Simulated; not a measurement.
Why doesn't this K2Sn2O3 calculation finish?

We look at K2Sn2O3: a measured crystal structure (space group R-3m), with 7 atoms per cell. Source: COD entry 1527186, which need not be the ambient phase.

Level of theory: DFT, r2SCAN, PAW, plane waves, scalar-relativistic (development build ahead of 0.2.0).

```yaml
crystal:
  lattice:
    - [3.00050034, 1.73233968, 4.77567]
    - [-3.00050034, 1.73233968, 4.77567]
    - [0.0, -3.46467935, 4.77567]
  atoms:
    - { symbol: O, position: [0.0, 0.0, 0.5] }
    - { symbol: O, position: [0.5, 0.0, 0.0] }
    - { symbol: O, position: [0.0, 0.5, 0.0] }
    - { symbol: Sn, position: [0.24013, 0.24013, 0.24013] }
    - { symbol: Sn, position: [0.75987, 0.75987, 0.75987] }
    - { symbol: K, position: [0.0, 0.0, 0.0] }
    - { symbol: K, position: [0.5, 0.5, 0.5] }
hamiltonian:
  xc: r2scan
  pseudopotentials: { kind: paw }
basis:
  ecutwfc: 500
kpoints:
  mp_grid: { grid: [4, 4, 4] }
scf:
  occupations: { method: fermi_dirac, width: 0.05 }
  lower_state_search: "off"
  algorithm: density_mixing
  max_iter: 80
  mixing: { algorithm: anderson, ndim: 1, beta: 0.9, preconditioner: none }
output:
  forces: true
  stress: true
```

The starting density is a sum of atomic densities corrected by a trained network, so it is already close to self-consistency.

Gaps of semilocal functionals run low against measured ones.

The run was started with:
```sh
dft run input.yaml --threads 2 --pin off --max-ram 5120MiB --backend cpu --events-out ev --progress --plain --runs-dir out
```

It took 2.3 min on 2 threads of Intel(R) Xeon(R) 6975P-C (Granite Rapids), with other jobs on the host, peak memory 0.77 GiB.

| iteration | Harris–Foulkes energy + 16872 (eV) | largest residual (eV) |
| --- | --- | --- |
| 1 | 0.8410 | 1.73e-01 |
| 2 | 0.7110 | 6.41e-02 |
| 3 | 0.6529 | 2.93e-01 |
| 4 | 0.3771 | 1.45e+00 |
| 5 | -0.9890 | 6.49e+00 |
| 6 | -7.2965 | 3.79e+01 |
| 8 | -169.1174 | 7.96e+02 |
| 15 | -10155.8850 | 1.49e+04 |
| 19 | -8832.2951 | 1.80e+04 |
| 23 | -7409.2146 | 1.71e+04 |
| 30 | -12513.7092 | 1.71e+04 |
| 37 | -7410.7067 | 1.71e+04 |
| 44 | -12513.6419 | 1.71e+04 |
| 51 | -7410.6902 | 1.71e+04 |
| 58 | -12513.8367 | 1.71e+04 |
| 66 | -12513.7922 | 1.71e+04 |
| 73 | -7410.6891 | 1.71e+04 |
| 76 | -12513.8469 | 1.71e+04 |
| 77 | -7410.6869 | 1.71e+04 |
| 78 | -12513.9486 | 1.71e+04 |
| 79 | -7411.0195 | 1.71e+04 |
| 80 | -12514.9426 | 1.71e+04 |

The run ends with: did not converge after 80 iterations: dr2 = 1.71e4 (threshold 1.00e-7), under the density mixer `anderson` [...]

What is the cause, and what cures it?

The run falls into a cycle of 2 steps and the residual stays around 2e+04 eV: the energy estimate swings by 5100 eV, as each step overshoots and the next one undoes it. The setting at fault is “linear mixing, β 0.9, no preconditioner”: with the default settings (MSR1 mixing, preconditioner Resta) the same cell converges in 7 iterations, with a gap of 1.36 eV on the k-mesh. Simple mixing is stable only while β stays under 2 divided by the largest eigenvalue of the (preconditioned) dielectric matrix; here it overshoots. Changes that cure it: a switch to direct minimisation allowed after 20 iterations, with a limit of 80 (30 iterations); β lowered to 0.225 (25 iterations); Kerker preconditioner added (26 iterations); mixing history raised to 8 (7 iterations).
